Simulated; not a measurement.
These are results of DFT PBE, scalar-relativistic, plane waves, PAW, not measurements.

Plane waves to 420 eV, a k mesh through Γ of 6×6×6 on the computed 4-atom cell and Gaussian smearing (0.02 eV); no spin polarisation.

Structure with the computed forces (eV/Å) in the last three columns:

```xyz
4
Lattice="0.0000 4.4074 4.4711 4.4074 0.0000 4.4711 4.4074 4.4074 0.0000" Properties=species:S:1:pos:R:3:forces:R:3 pbc="T T T" pressure_GPa=-1.02
K     4.4074    4.4074    4.5987    0.0000    0.0000   -0.1690
K     6.6110    6.6110    6.6026    0.0000    0.0000    0.1740
K     2.2037    2.2037    2.1316    0.0000    0.0000    0.1740
Sb    0.0000    0.0000    0.0802    0.0000    0.0000   -0.1790
```

Stress tensor (GPa, compression positive):

```
-0.97  0.00  0.00
 0.00 -0.97  0.00
 0.00  0.00 -1.14
```

Time and hardware: the PBE single point behind this (4 atoms in its input) needed 18 s of wall time on one thread (processor not recorded). The program was a development build.
